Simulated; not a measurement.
## Donors, acceptors and traps in CdTe (P6_3mc)

Plane-wave DFT, PBE, scalar-relativistic PAW potentials, cutoff 420 eV, no spin-orbit coupling; collinear spin where a cell may carry moments. Host CdTe (P6_3mc), Kohn–Sham gap 0.61 eV. Supercells of the given numbers of host atoms, atoms relaxed at the host's cell, one site and start each; cells this small leave errors of tenths of an eV. Charged cells carry image-charge and alignment terms; levels count from the valence band top.

| defect | host atoms | levels between neighbouring charges (eV) |
| --- | --- | --- |
| Hg on a Cd site (b) | 36 | (+1/0) under the valence top, (0/-1) over the conduction bottom |
| Zn on a Cd site (b) | 36 | (+1/0) under the valence top, (0/-1) over the conduction bottom |
| In on a Cd site (b) | 48 | (+1/0) over the conduction bottom, (0/-1) over the conduction bottom |
| Mg on a Cd site (b) | 48 | (+1/0) under the valence top, (0/-1) over the conduction bottom |
| Pb on a Cd site (b) | 48 | (+2/+1) under the valence top, (+1/0) 0.10 |

Task: Which charge does each defect take with the Fermi level 0.1 eV inside either band edge, and what does it do to the carriers?

Result: A charge q is lowest where E(q) + qE_F is least, so a level marks the Fermi energy at which two charges cost the same; where a level to a lower charge lies under the one before it, the charge between is skipped.
- Hg on a Cd site (b): 0 near the valence top, 0 near the conduction bottom; neutral across this gap.
- Zn on a Cd site (b): 0 near the valence top, 0 near the conduction bottom; neutral across this gap.
- In on a Cd site (b): +1 near the valence top, +1 near the conduction bottom; donor with its level within 0.2 eV of the conduction band or above it (partly filled band).
- Mg on a Cd site (b): 0 near the valence top, 0 near the conduction bottom; neutral across this gap.
- Pb on a Cd site (b): +1 near the valence top, 0 near the conduction bottom; deep donor.

Where marked, a charge state leaves a partly filled band, of the host or of a defect level that is degenerate or spread by the small cell, so the level is doubtful. Only the charges computed compete, so others of either sign may be missing and a defect may be amphoteric. A level outside the gap means that the carrier costs less in a host band than on the defect. Shallow levels can't be resolved in cells this small, and a functional that widens the gap moves the band edges away from deep levels, so a level near an edge here may be deep in the real crystal.

Spin-orbit coupling, left out, matters for the members with heavy elements.

Cost: about 460 core-minutes for the runs cited, on Intel Xeon 6975P-C (Granite Rapids), Arm Neoverse V2, Intel Xeon Platinum 8488C (Sapphire Rapids) (shared hosts).